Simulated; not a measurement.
AlGaN₂: enthalpy against pressure

AlGaN₂, P-4m2, a = 3.168 Å, c = 4.463 Å. The structure is a Materials Project entry; whether it is the stable form wasn't checked. The program: PBE, PAW, 420 eV, Γ-centred 8×8×6 mesh on 4 atoms, Gaussian smearing 0.02 eV; no spin polarisation. Cell and atoms are relaxed at each pressure, and no other structure is tried, so the rows at high pressure may lie past a change of phase. y is the enthalpy over the state at zero pressure; there V0 = 11.200 Å³/atom. The pressures are the targets, met within 0.06 GPa.

| P (GPa) | y (eV/atom) |
| --- | --- |
| -2.0 | -0.1406 |
| 0.0 | 0.0000 |
| 2.0 | 0.1390 |
| 5.0 | 0.3450 |
| 10.0 | 0.6816 |
| 20.0 | ? |
| 40.0 | 2.5661 |

Task: Fit y = c1 P + c2 P² + c3 P³ to the other rows, say what c1 and c2 mean, and predict the missing value.

Result: Least squares on the rows shown. y = 0.069899 P − 0.00018413 P² + 1.0118×10⁻⁶ P³. Since dH/dP = V, c1 is V0: 0.069899 eV/GPa × 160.2 = 11.198 Å³ against 11.200; c2 = −V0/(2B0) gives B0 = 190 GPa, where a Birch–Murnaghan fit to the volumes of the same runs (not shown) gives 183 GPa. At P = 20.0 the fit asked for gives 1.3324 eV/atom. The run gave 1.3330 eV/atom, so the fit is 0.0006 eV/atom too low, a small miss on the scale of the series.

Timing: 13 of the runs behind this (inputs of 4 atoms) took 10 to 32 s of wall time each (median 16 s), on one thread of Arm Neoverse V1 or Arm Neoverse V2. Among them: PBE cell relaxation, 29 s. Launch command: `dft run input.yaml --threads 1 --pin off --max-ram 2560MiB --backend cpu --events-out ev --progress --plain --runs-dir out`. The hosts were shared with other jobs. The program was a development build.
